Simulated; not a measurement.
# Straining CaF$_{2}$

All numbers below come from DFT r2SCAN, scalar-relativistic, plane waves, PAW. Settings: 500 eV cutoff, 6×6×4 k-mesh, Gaussian smearing of 0.02 eV, no spin polarisation.

Reference structure (relaxed):

```xyz
6
Lattice="2.7196 2.7196 0.0000 -2.7196 2.7196 0.0000 0.0000 0.0000 5.4392" Properties=species:S:1:pos:R:3 pbc="T T T"
Ca    0.0000    0.0000    0.0000
Ca    0.0000    2.7196    2.7196
F     1.3598    1.3598    4.0794
F    -1.3598    1.3598    4.0794
F    -1.3598    1.3598    1.3598
F     1.3598    1.3598    1.3598
```

Deformation: biaxial strain in the a-b plane, with the length and tilt of c and the atoms relaxed, all within the symmetry that the strain leaves. Energies are extrapolated to zero smearing. Stress is positive in compression, on the Cartesian axes of the cell above. Gaps are generalised Kohn–Sham gaps over the whole zone.

| strain (%) | ΔE (meV/atom) | a (Å) | b (Å) | c (Å) | σxx (GPa) | σyy (GPa) | σzz (GPa) | gap (eV) |
| --- | --- | --- | --- | --- | --- | --- | --- | --- |
| -6.0 | 64.4 | 3.615 | 3.615 | 5.653 | 13.83 | 13.83 | -0.01 | 7.97 |
| -4.0 | ? | 3.692 | 3.692 | ? | ? | ? | ? | ? |
| -2.0 | 6.7 | 3.769 | 3.769 | 5.504 | 4.08 | 4.08 | -0.01 | 8.11 |
| +0.0 | 0.0 | 3.846 | 3.846 | 5.439 | 0.00 | 0.00 | 0.00 | 8.03 |
| +2.0 | 6.2 | 3.923 | 3.923 | 5.381 | -3.63 | -3.63 | 0.00 | 7.72 |
| +4.0 | ? | 4.000 | 4.000 | ? | ? | ? | ? | ? |
| +6.0 | 52.6 | 4.077 | 4.077 | 5.289 | -9.65 | -9.65 | -0.01 | 7.05 |

**Question.** Fill in the row at -4.0 %.

**Answer.** ΔE 27.6 meV/atom; c 5.576 Å; σxx 8.67 GPa; σyy 8.67 GPa; σzz 0.00 GPa; gap 8.10 eV.

**Question.** Fill in the row at +4.0 %.

**Answer.** ΔE 24.1 meV/atom; c 5.331 Å; σxx -6.84 GPa; σyy -6.84 GPa; σzz -0.01 GPa; gap 7.39 eV.

Cost: 7 runs of about 2.1 core-minutes in all, on Intel Xeon Platinum 8488C (Sapphire Rapids) (shared hosts).